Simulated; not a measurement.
Clean, relaxed (001) surface of NbAs$_{2}$, space group C2/m (No. 12) (top face towards +c; atoms held fixed, by place in the list: 1, 2, 3, 4, 5, 6):

```xyz
12
Lattice="3.3614 0.0000 0.0000 -1.6807 4.6666 0.0000 0.0000 0.0000 30.1627" Properties=species:S:1:pos:R:3 pbc="T T T"
As    0.0000    0.6970    8.5000
Nb    0.0000    4.5313   10.3700
As    1.6807    2.5160   10.9619
As    0.0000    0.4446   12.4278
Nb    0.0000    3.0959   13.0198
As    1.6807    2.2637   14.8897
As   -0.0006    4.5036   15.2847
Nb    1.6816    3.6597   17.1481
As    0.0011    1.6506   17.7567
As   -0.0012    4.2007   19.2566
Nb    1.6800    2.1754   19.8165
As   -0.0023    0.5832   21.1756
```

Computed with DFT PBEsol, scalar-relativistic, plane waves, PAW. Settings: cutoff 420 eV, Γ-centred mesh 9×6×1 on the computed 12-atom cell, Gaussian smearing of 0.10 eV; no spin polarisation. A dipole correction removes the field between periodic images along c.

E_ads counts from the clean slab and the free adsorbate (spin-polarised where it has unpaired electrons); negative means bound. With the adsorbate the cell is lengthened along c to keep the vacuum.

(1) CO is put at the top (As) at (0.06, 0.12) site, one adsorbate per 15.7 Å². What structure does it relax to?

Each end is the local minimum or symmetric point that its start leads to.

Results:

(1) E_ads = -1.38 eV. Contacts: C–Nb 2.11 Å. Bonds within the adsorbate: C–O 1.16 Å.

```
CELL_PARAMETERS angstrom
3.36141 0.00000 0.00000
-1.68071 4.66658 0.00000
0.00000 0.00000 33.31271
ATOMIC_POSITIONS crystal
As 0.07468 0.14935 0.25516
Nb 0.48551 0.97101 0.31129
As 0.76958 0.53916 0.32906
As 0.04764 0.09528 0.37306
Nb 0.33171 0.66343 0.39083
As 0.74254 0.48509 0.44697
As 0.48318 0.96681 0.45860
Nb 0.89333 0.78714 0.51460
As 0.17828 0.35751 0.53221
As 0.45130 0.90375 0.57747
Nb 0.73140 0.46487 0.59675
As 0.06720 0.13663 0.63648
C 0.76319 0.53062 0.65954
O 0.77947 0.56432 0.69403
```

Run times: 4 of the runs behind this (PBEsol relaxation; inputs of 2 to 14 atoms) needed 42 s to 32 min of wall time each, on 1 to 4 threads of Arm Neoverse V2 (where recorded). Launch command of the longest: `dft run input.yaml --threads 4 --pin off --max-ram 10240MiB --backend cpu --events-out ev --progress --plain --runs-dir out`. Some hosts were shared, and the program was a development build.
